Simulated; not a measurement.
# AlN: energies, forces and stress near the listed structure, part 2 of 2

How do energy, forces, pressure and gap of AlN change under further strains and shifts, swapped elements? Each case is one self-consistent run.

DFT PBE, scalar-relativistic, plane waves, PAW.

### 6 Changed: basis.precision f64, xc_grid 1, eigensolver.kind davidson

input.yaml reads:

```yaml
crystal:
  lattice:
    - [2.7939925879, 0.0, 0.0]
    - [-1.3969962939, 2.4196685591, 0.0]
    - [0.0, 0.0, 4.470744289]
  atoms:
    - { symbol: B, position: [0.3333333333, 0.6666666667, 0.0] }
    - { symbol: B, position: [0.6666666667, 0.3333333333, 0.5] }
    - { symbol: "N", position: [0.3333333333, 0.6666666667, 0.385] }
    - { symbol: "N", position: [0.6666666667, 0.3333333333, 0.885] }
basis:
  ecutwfc: 420
  precision: f64
  xc_grid: 1
kpoints:
  mp_grid: { grid: [9, 9, 6] }
hamiltonian:
  xc: pbe
scf:
  occupations: { method: gaussian, width: 0.02 }
  eigensolver: { kind: davidson }
output:
  forces: true
  eigenvalues: true
  stress: true
```

Launch:

```
dft run input.yaml --threads 1 --pin off --max-ram 1331MiB --backend cpu --events-out ev --progress --plain --runs-dir out
```

Standard output, cut to the lines that bear on the results:

```text
Warning: RAYON_NUM_THREADS=1 ignored (pool sized by the plan → 1); use --threads N
[...]
Pseudopotentials: kind: paw
Pseudopotential: B, paw, valence charge 3, recommended cutoff 420 eV (normal), B.paw
Pseudopotential: N, paw, valence charge 5, recommended cutoff 420 eV (normal), N.paw
Functional definition: PBE
[...]
Crystal: 4 atoms, lattice volume = 30.225 Å³
Basis set: ecut = 420 eV, 603 PW (Γ)
Bands: 12, of which v1, the nominal top of the filled ones, is band 8 counted from 1 (7 counted from 0)
Symmetry: 12 space group operations
Space group: P63mc (ITA 186), of the structure as read, at distance tolerance 3.1e-5 Å
k-points: 48 of 486 (time reversal used)
[...]
SCF iter   1: F=—  HF=-1083.066797 eV  |F-HF|=—  |Δ(HF+E_count)|=         —  Δρ=3.19e-3  dr2=2.09e-3  ethr=1.77e-3  ⟨swp⟩=6.2  Hψ=2744  notcnv=0
[...]
SCF iter   6: F=-1083.066800 eV  HF=-1083.066800 eV  |F-HF|=3.08e-9  |Δ(HF+E_count)|=   7.21e-9  Δρ=3.83e-6  dr2=3.78e-9  ethr=4.53e-10  ⟨swp⟩=3.0  Hψ=1056  notcnv=0
[...]
SCF converged after 6 iterations
Free energy (F): -1083.066800 eV
[...]
E sigma→0 (E₀):  -1083.066800 eV
Fermi energy:    10.570810 eV
[...]
--- Forces (eV/Å), atoms counted from 1 ---
  atom   1  B     -0.00000000    -0.00000000     0.71347847
  atom   2  B      0.00000000     0.00000000     0.71347847
  atom   3  N      0.00000000     0.00000000    -0.71284833
  atom   4  N     -0.00000000    -0.00000000    -0.71284833
[...]
--- Stress (GPa, compression-positive) ---
      -63.095718      -0.000000      -0.000000
       -0.000000     -63.095718       0.000000
       -0.000000      -0.000000     -41.422096
  P = ⅓ Tr σ = -55.8712 GPa (-558.712 kbar)
--- Band table (eV; the first three rows and the last of 48) ---
  k-point 0: bands = ["-10.1096", "-6.7929", "-0.8987", "5.7876", "5.7876", "7.5438", "7.5438", "7.9369", "13.8581", "14.4824", "14.9352"]
[...]
```

Run time: 7.9 s. Hardware: 1 thread of an x86-64 CPU, shared host; peak memory 0.3 GiB.

```
    run     ending  energy change  pressure (GPa)  gap (eV)  force (eV/Å)  cycles   time
 step 5  converged              0           -55.9      5.27          0.71       6  5.6 s
variant  converged   0.0 meV/atom           -55.9      5.27          0.71       6  7.9 s
```

Changing the arithmetic precision, numerical grids and solver hardly moves the energy: 0.0 meV/atom. Cost: 7.9 s against 5.6 s.

### 7 Substitution of an element, cell strained: N → As, first probe

Against the listed cell: As takes all sites of N, and lengths are scaled by 1.150 as a first guess of the size; strain xx, yy, zz, yz, xz, xy = -4.4, -4.4, -2.9, +0.0, +0.0, +0.0 %; atoms moved by 0.25 Å root mean square, at most 0.25 Å.

input.yaml reads:

```yaml
crystal:
  lattice:
    - [3.421774156, 0.0, 0.0]
    - [-1.710887078, 2.9633433451, 0.0]
    - [0.0, 0.0, 5.561145321]
  atoms:
    - { symbol: Al, position: [0.3333333333, 0.6666666667, 0.0502209723] }
    - { symbol: Al, position: [0.6666666667, 0.3333333333, 0.5502209723] }
    - { symbol: As, position: [0.3333333333, 0.6666666667, 0.3347790277] }
    - { symbol: As, position: [0.6666666667, 0.3333333333, 0.8347790277] }
basis:
  ecutwfc: 420
kpoints:
  mp_grid: { grid: [6, 6, 4] }
hamiltonian:
  xc: pbe
scf:
  occupations: { method: gaussian, width: 0.1 }
output:
  forces: true
  stress: true
  eigenvalues: true
```

Launch:

```
dft run input.yaml --threads 1 --pin off --max-ram 1331MiB --backend cpu --events-out ev --progress --plain --runs-dir out
```

Standard output, cut to the lines that bear on the results:

```text
[...]
SCF converged after 7 iterations
Free energy (F): -10768.283243 eV
[...]
E sigma→0 (E₀):  -10768.282276 eV
Entropy (-TS):   -0.001934 eV (-0.483 meV/atom)
Fermi energy:    13.221250 eV
[...]
--- Forces (eV/Å), atoms counted from 1 ---
  atom   1  Al    -0.00000000    -0.00000000   -34.93501295
  atom   2  Al    -0.00000000     0.00000000   -34.93501295
  atom   3  As     0.00000000     0.00000000    34.93502223
  atom   4  As     0.00000000    -0.00000000    34.93502223
[...]
--- Stress (GPa, compression-positive) ---
       41.179669       0.000000       0.000000
        0.000000      41.179669      -0.000000
        0.000000      -0.000000     361.467059
  P = ⅓ Tr σ = 147.9421 GPa (1479.421 kbar)
--- Band table (eV; the first three rows and the last of 21) ---
  k-point 0: bands = ["-22.9791", "-22.9751", "-22.7362", "-22.7362", "-22.7320", "-22.7320", "-22.3495", "-22.3495", "-22.3490", "-22.3490", "-2.4306", "0.5581", "4.2928", "11.7551", "11.7551", "12.1234", "13.2456", "13.2456", "16.7750", "18.1789", "18.1789", "18.3439"]
[...]
```

Wall time 10 s (1 thread of an x86-64 CPU, shared host); peak memory 0.34 GiB.

### 8 A distortion that keeps the symmetry

What differs from the listed cell: strain xx, yy, zz, yz, xz, xy = -1.8, -1.8, +4.2, +0.0, +0.0, +0.0 %; atoms moved by 0.15 Å root mean square, at most 0.15 Å.

input.yaml reads:

```yaml
crystal:
  lattice:
    - [3.0542263623, 0.0, 0.0]
    - [-1.5271131812, 2.6450376187, 0.0]
    - [0.0, 0.0, 5.1858315]
  atoms:
    - { symbol: Al, position: [0.3333333333, 0.6666666667, 0.0301325834] }
    - { symbol: Al, position: [0.6666666667, 0.3333333333, 0.5301325834] }
    - { symbol: "N", position: [0.3333333333, 0.6666666667, 0.3548674166] }
    - { symbol: "N", position: [0.6666666667, 0.3333333333, 0.8548674166] }
basis:
  ecutwfc: 420
kpoints:
  mp_grid: { grid: [9, 9, 6] }
hamiltonian:
  xc: pbe
scf:
  occupations: { method: gaussian, width: 0.02 }
output:
  forces: true
  stress: true
  eigenvalues: true
```

Launch:

```
dft run input.yaml --threads 1 --pin off --max-ram 1331MiB --backend cpu --events-out ev --progress --plain --runs-dir out
```

Standard output, cut to the lines that bear on the results:

```text
Warning: RAYON_NUM_THREADS=1 ignored (pool sized by the plan → 1); use --threads N
[...]
Pseudopotentials: kind: paw
Pseudopotential: Al, paw, valence charge 3, recommended cutoff 420 eV (normal), Al.paw
Pseudopotential: N, paw, valence charge 5, recommended cutoff 420 eV (normal), N.paw
Functional definition: PBE
[...]
Crystal: 4 atoms, lattice volume = 41.894 Å³
Basis set: ecut = 420 eV, 809 PW (Γ), exchange–correlation on 48×48×72 points (8 copies of the dense FFT grid, shifted against one another)
Bands: 12, of which v1, the nominal top of the filled ones, is band 8 counted from 1 (7 counted from 0)
Symmetry: 12 space group operations
Space group: P63mc (ITA 186), of the structure as read, at distance tolerance 3.5e-5 Å
k-points: 48 of 486 (time reversal used)
[...]
SCF iter   1: F=—  HF=-1847.288039 eV  |F-HF|=—  |Δ(HF+E_count)|=         —  Δρ=1.66e-3  dr2=4.61e-4  ethr=1.77e-3  ⟨swp⟩=6.2  Hψ=3975  notcnv=0
[...]
SCF iter   6: F=-1847.289164 eV  HF=-1847.289164 eV  |F-HF|=1.43e-11  |Δ(HF+E_count)|=   3.25e-9  Δρ=3.36e-7  dr2=2.90e-11  ethr=8.60e-12  ⟨swp⟩=1.3  Hψ=1714  notcnv=0
[...]
SCF converged after 6 iterations
Free energy (F): -1847.289164 eV
[...]
E sigma→0 (E₀):  -1847.289164 eV
Fermi energy:    9.186319 eV
[...]
--- Forces (eV/Å), atoms counted from 1 ---
  atom   1  Al    -0.00000000    -0.00000000    -5.49929331
  atom   2  Al    -0.00000000     0.00000000    -5.49929331
  atom   3  N      0.00000000    -0.00000000     5.49922995
  atom   4  N      0.00000000    -0.00000000     5.49922995
[...]
--- Stress (GPa, compression-positive) ---
        1.363902       0.000000       0.000000
       -0.000000       1.363902       0.000000
        0.000000       0.000000      28.798197
  P = ⅓ Tr σ = 10.5087 GPa (105.087 kbar)
--- Band table (eV; the first three rows and the last of 48) ---
  k-point 0: bands = ["-8.0107", "-6.0554", "0.6261", "6.0184", "6.9405", "6.9405", "7.4270", "7.4270", "10.9455", "14.1319", "16.4695", "18.9611"]
[...]
```

Wall time 10 s (1 thread of an x86-64 CPU, shared host); peak memory 0.33 GiB.

### 9 Changing settings: mp_grid.grid [6, 6, 4], xc pbesol, dispersion d3bj

Edit input.yaml of step 8 so:

```diff
@@ -13,5 +13,6 @@
 kpoints:
-  mp_grid: { grid: [9, 9, 6] }
+  mp_grid: { grid: [6, 6, 4] }
 hamiltonian:
-  xc: pbe
+  xc: pbesol
+  dispersion: d3bj
 scf:
@@ -20,3 +21,3 @@
   forces: true
+  eigenvalues: true
   stress: true
-  eigenvalues: true
```

Launch:

```
dft run input.yaml --threads 1 --pin off --max-ram 1331MiB --backend cpu --events-out ev --progress --plain --runs-dir out
```

Standard output, cut to the lines that bear on the results:

```text
Warning: RAYON_NUM_THREADS=1 ignored (pool sized by the plan → 1); use --threads N
[...]
Pseudopotentials: kind: paw
Pseudopotential: Al, paw, valence charge 3, recommended cutoff 420 eV (normal), Al.paw
Pseudopotential: N, paw, valence charge 5, recommended cutoff 420 eV (normal), N.paw
Functional definition: PBEsol
[...]
Crystal: 4 atoms, lattice volume = 41.894 Å³
Basis set: ecut = 420 eV, 809 PW (Γ), exchange–correlation on 48×48×72 points (8 copies of the dense FFT grid, shifted against one another)
Bands: 12, of which v1, the nominal top of the filled ones, is band 8 counted from 1 (7 counted from 0)
Symmetry: 12 space group operations
Space group: P63mc (ITA 186), of the structure as read, at distance tolerance 3.5e-5 Å
k-points: 21 of 144 (time reversal used)
[...]
SCF iter   1: F=—  HF=-1811.623421 eV  |F-HF|=—  |Δ(HF+E_count)|=         —  Δρ=1.05e-2  dr2=4.85e-2  ethr=1.77e-3  ⟨swp⟩=6.4  Hψ=1737  notcnv=0
[...]
SCF iter   6: F=-1811.610036 eV  HF=-1811.610036 eV  |F-HF|=1.37e-10  |Δ(HF+E_count)|=   8.04e-9  Δρ=8.15e-7  dr2=1.91e-10  ethr=5.32e-11  ⟨swp⟩=1.4  Hψ=801  notcnv=0
[...]
SCF converged after 6 iterations
Free energy (F): -1811.610036 eV
[...]
E sigma→0 (E₀):  -1811.610036 eV
Fermi energy:    9.055761 eV
[...]
--- Forces (eV/Å), atoms counted from 1 ---
  atom   1  Al    -0.00000000     0.00000000    -5.46653339
  atom   2  Al    -0.00000000     0.00000000    -5.46653339
  atom   3  N      0.00000000    -0.00000000     5.46651146
  atom   4  N      0.00000000    -0.00000000     5.46651146
[...]
--- Stress (GPa, compression-positive) ---
       -5.569041       0.000000       0.000000
        0.000000      -5.569041       0.000000
        0.000000       0.000000      21.715550
  P = ⅓ Tr σ = 3.5258 GPa (35.258 kbar)
--- Band table (eV; the first three rows and the last of 21) ---
  k-point 0: bands = ["-8.0883", "-6.0994", "0.4723", "5.9193", "6.8404", "6.8404", "7.3313", "7.3313", "10.7801", "13.9202", "16.2900", "18.7517"]
[...]
```

Wall time 5.8 s (1 thread of an x86-64 CPU, shared host); peak memory 0.3 GiB.

```
    run     ending   energy change  pressure (GPa)  gap (eV)  force (eV/Å)  cycles   time
 step 8  converged               -            10.5      3.52          5.50       6   10 s
variant  converged  not comparable             3.5      3.45          5.47       6  5.8 s
```

Total energies don't compare across a change of functional; the pressure goes from 10.5 to 3.5 GPa, the gap on the mesh goes from 3.52 to 3.45 eV and the largest force goes from 5.50 to 5.47 eV/Å. The k-point mesh and dispersion term changed too. Cost: 5.8 s against 10 s.

### 10 Summary of results

The summary covers parts 1 to 2.

```
step                                        case  energy (meV/atom)  pressure (GPa)  largest force (eV/Å)  gap on the mesh (eV)
   2             a change within the space group               +0.0             9.5                  1.42                  3.77
   5  one element swapped, cell strained: Al → B                n/a           -55.9                  0.71                  5.27
   8        a distortion that keeps the symmetry             +161.8            10.5                  5.50                  3.52
```

Energies are counted from step 2, with the smearing taken to zero. Other atoms or functionals have another zero of energy (n/a). 

Among the distorted cells of the listed formula and level the largest force, 5.50 eV/Å, comes in step 8, shared by 4 atoms. Among the distorted cells of the listed formula and level the gap runs from 3.52 eV to 3.77 eV.

These are semilocal Kohn-Sham gaps, which aren't the measured quantity. Such gaps usually fall short of the measured ones.
